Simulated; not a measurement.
The system is Sb.

```
Sb
1.0
     3.16000    0.00000    0.00000
     0.00000    3.16000    0.00000
     0.00000    0.00000    3.16000
Sb
1
Direct
  0.00000 0.00000 0.00000
```

This isn't the form of Sb at room conditions, which is rhombohedral.

Base run:

| Quantity | Value |
| --- | --- |
| Program | unnamed code |
| Functional | r2SCAN |
| Potentials or basis | all-electron LAPW, scalar-relativistic |
| Cutoff | 184 eV |
| Density cutoff | 737 eV |
| Basis error allowed | 0.001 eV/atom |
| k mesh | 8 × 8 × 8 |
| Occupations | fermi-dirac, width 0.05 eV |
| Spin | no spin polarisation |

Its results: pressure -3.3 GPa.

Task: The run is repeated on the same cell with these changes: functional from r2SCAN to PBEsol. What comes out?

Result: Pressure -4.7 GPa.

Not every run made on this cell is shown here.

Timing: of two timed runs behind this, the shorter needed 3.7 s of wall time and the longer 6.5 s, on one thread of Intel Xeon Platinum 8375C (Ice Lake). The hosts were shared with other jobs. The program was a development build.
